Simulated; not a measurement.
**MoC: how settings move the results**

An exercise on one series of results from a longer session: the logs are not shown, and one member is left open.

Program: an electronic-structure code. Level of theory: DFT PBE, scalar-relativistic, plane waves, PAW. These are calculated values, not measurements.

1 further run of the same task is left out (set aside as unsound or not needed).

**Starting point**

The structure is hexagonal, space group P-6m2 (No. 187). Conventional cell: a = 2.912 Å, b = 2.912 Å, c = 2.820 Å, α = 90.00°, β = 90.00°, γ = 120.00°. Around Mo (site symmetry -6m2) lie 6 C at 2.19 Å. C (site symmetry -6m2) has 6 Mo at 2.19 Å as nearest neighbours.

Coordinates:

```cif
data_structure
_symmetry_space_group_name_H-M 'P-6m2'
_symmetry_Int_Tables_number 187
_cell_length_a 2.9120
_cell_length_b 2.9120
_cell_length_c 2.8204
_cell_angle_alpha 90.000
_cell_angle_beta 90.000
_cell_angle_gamma 120.000
_cell_volume 20.71
loop_
_atom_site_label
_atom_site_type_symbol
_atom_site_symmetry_multiplicity
_atom_site_Wyckoff_symbol
_atom_site_fract_x
_atom_site_fract_y
_atom_site_fract_z
_atom_site_occupancy
Mo1 Mo 1 a 0.00000 0.00000 0.00000 1
C1 C 1 d 0.33333 0.66667 0.50000 1
```

The structure comes from the Materials Project (structure only); it is used as listed.

**The base run, which the others are set against**

Contents of input.yaml:

```yaml
crystal:
  lattice:
    - [2.9119914325, 0.0, 0.0]
    - [-1.4559957163, 2.5218585562, 0.0]
    - [0.0, 0.0, 2.82037804]
  atoms:
    - { symbol: Mo, position: [0.0, 0.0, 0.0] }
    - { symbol: C, position: [0.33333333, 0.66666667, 0.5] }
basis:
  ecutwfc: 420
kpoints:
  mp_grid: { grid: [18, 18, 14] }
hamiltonian:
  xc: pbe
scf:
  occupations: { method: gaussian, width: 0.1 }
output:
  forces: true
  stress: true
  eigenvalues: true
  populations: true
```

Its results, from an earlier run: -2603.6064 eV/atom at zero smearing, pressure 1.53 GPa, largest force 0.000 eV/Å, no gap on the mesh, in 6 SCF cycles and 4 s.

The first run:

Contents of input.yaml:

```yaml
crystal:
  lattice:
    - [2.9119914325, 0.0, 0.0]
    - [-1.4559957163, 2.5218585562, 0.0]
    - [0.0, 0.0, 2.82037804]
  atoms:
    - { symbol: Mo, position: [0.0, 0.0, 0.0] }
    - { symbol: C, position: [0.3333333333, 0.6666666667, 0.5] }
basis:
  ecutwfc: 200
kpoints:
  mp_grid: { grid: [18, 18, 14] }
hamiltonian:
  xc: pbe
scf:
  occupations: { method: gaussian, width: 0.1 }
output:
  forces: true
  stress: true
  eigenvalues: true
```

Among the steps run: Plane-wave cutoff: 200 eV; Plane-wave cutoff: 250 eV; Plane-wave cutoff: 300 eV; Plane-wave cutoff set to 350 eV; Plane-wave cutoff set to 500 eV; Plane-wave cutoff set to 600 eV.

One table of the session follows, with a row left open; its other results are not shown here.

It belongs to the step «The sweep of the plane-wave cutoff side by side». 

| cutoff (eV) | ΔE (meV/atom) | pressure (GPa) |
| --- | --- | --- |
| 200 | 2425 | -4.25 |
| 250 | 519 | 0.37 |
| 300 | 100 | 2.48 |
| 350 | ? | ? |
| 420 | 2.07 | 1.53 |
| 500 | 0.25 | 1.51 |
| 600 | 0.00 | 1.50 |

**Question.** Estimate the row for cutoff (eV) = 350.

Worked estimate for «ΔE (meV/atom)». A straight line through the neighbours (300, 100) and (420, 2.07) gives 100 + (2.07 − 100) × (350 − 300) / (420 − 300) = 59.2; a parabola fitted to 4 rows on both sides gives 25.1.

As computed: ΔE (meV/atom): 17.6; pressure (GPa): 1.78. In «ΔE (meV/atom)» the line misses by +41.6 and the parabola by +7.5.

Caveats from the session: Warnings in the runs' records: cutoff below recommended.

Timing: 7 of the runs behind this (PBE single point; inputs of 2 atoms) needed 1.4 to 4.5 s of wall time each (median 2.3 s), on 2 threads (processor not recorded). The program was a development build.
